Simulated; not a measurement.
**²⁷Al NMR of the central transition in La₈Al₇GaO₂₄**

Cell: a Materials Project structure (computed, not necessarily an observed phase), atoms as given.

```cif
data_La8Al7GaO24
_symmetry_space_group_name_H-M 'Pm-3m'
_symmetry_Int_Tables_number 221
_cell_length_a 7.6521
_cell_length_b 7.6521
_cell_length_c 7.6521
_cell_angle_alpha 90.000
_cell_angle_beta 90.000
_cell_angle_gamma 90.000
loop_
_atom_site_label
_atom_site_type_symbol
_atom_site_symmetry_multiplicity
_atom_site_Wyckoff_symbol
_atom_site_fract_x
_atom_site_fract_y
_atom_site_fract_z
La La 8 g 0.2502 0.2502 0.2502
Al9 Al 3 d 0.0000 0.0000 0.5000
Al11 Al 3 c 0.0000 0.5000 0.5000
Al15 Al 1 b 0.5000 0.5000 0.5000
Ga Ga 1 a 0.0000 0.0000 0.0000
O17 O 6 e 0.0000 0.2557 0.0000
O18 O 12 h 0.0000 0.2504 0.5000
O22 O 6 f 0.5000 0.2501 0.5000
```

One atom of each set is listed.

Level of theory: DFT, r2SCAN, plane waves and PAW, scalar-relativistic, 500 eV cutoff, Γ-centred 3×3×3 k-points, Fermi–Dirac smearing 0.02 eV.

²⁷Al has I = 5/2 and Q = 146.6 mb (Pyykkö 2018); at 11.7 T its Larmor frequency is ν₀ = 129.9 MHz. Only the quadrupole interaction is simulated: positions count from each site's isotropic chemical shift, and J coupling is left out, as are shift anisotropy and dipolar coupling, which fast spinning averages.

Simulated pattern of one Al site (fast magic-angle spinning, Gaussian broadening 0.02 kHz):

| offset (kHz) | height |
| --- | --- |
| -0.6455 | 0 |
| -0.6200 | 4 |
| -0.5945 | 6 |
| -0.5690 | 6 |
| -0.5436 | 6 |
| -0.5181 | 6 |
| -0.4926 | 7 |
| -0.4672 | 7 |
| -0.4417 | 7 |
| -0.4162 | 10 |
| -0.3908 | 77 |
| -0.3653 | 74 |
| -0.3398 | 53 |
| -0.3144 | 47 |
| -0.2889 | 44 |
| -0.2634 | 43 |
| -0.2380 | 43 |
| -0.2125 | 44 |
| -0.1870 | 47 |
| -0.1616 | 53 |
| -0.1361 | 64 |
| -0.1106 | 100 |
| -0.0852 | 83 |
| -0.0597 | 1 |

(1) Which |C_Q| and η does the pattern imply?

## Answers

(1) The pattern spans 0.535 kHz before broadening and its centre of gravity is at -0.250 kHz, which fixes P_Q; the places of the horns and steps fix η. That gives P_Q = 2.32 MHz, |C_Q| = 2.32 MHz and η = 0.00, the values that the calculation gives site Al9 (6 O at 1.87–1.92 Å). The other sites have |C_Q| = 0.420, 0 MHz. The sign of C_Q can't be read from the pattern.

An axis of threefold or higher order runs through Al9, so V_zz lies along it and η is zero.

With these PAW files V_zz is typically within 2 to 3 % of all-electron values, but misses above 10 % occur on Al.

The run behind this (40 atoms in its input) took 92 s (wall time) on one thread of Arm Neoverse V1. The command was `dft run input.yaml --threads 1 --pin off --max-ram 2560MiB --backend cpu --events-out ev --progress --plain --runs-dir out`. The host was shared, so the time is rough. The program was a development build.
